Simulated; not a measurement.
**Co3W (Pm-3m), zone-centre modes**

All numbers below come from DFT PBE, scalar-relativistic, plane waves, PAW. Cutoff 420 eV, Γ-centred 14×14×14 k-points, Gaussian smearing of 0.15 eV. Spin–orbit coupling is left out, which matters for the heavy elements here. Collinear spins, started from moments -0.4, -0.4, -0.4, 0.1 μB in atom order; the magnetic state may not be the lowest.

Zero of the scan (relaxed at this level; it needn't be the usual structure):

```yaml
crystal:
  lattice:
    - [3.59516, 0.00000, 0.00000]
    - [0.00000, 3.59516, 0.00000]
    - [0.00000, 0.00000, 3.59516]
  atoms:
    - { symbol: Co, position: [0.50000, 0.50000, 0.00000] }
    - { symbol: Co, position: [0.50000, 0.00000, 0.50000] }
    - { symbol: Co, position: [0.00000, 0.50000, 0.50000] }
    - { symbol: W, position: [0.00000, 0.00000, 0.00000] }
```

Harmonic modes by finite displacements of 0.02 Å, without the LO–TO term.

At this geometry, is the structure stable against these modes?

Yes: no mode is imaginary beyond 10 cm⁻¹, and only the three translations lie near zero.

List the wavenumbers in cm⁻¹.

0, 0, 0, 150, 150, 150, 212, 212, 212, 253, 253, 253.

Cost: 1 run of about 15 core-minutes, on Intel Xeon Processor @ 2.70GHz (shared hosts).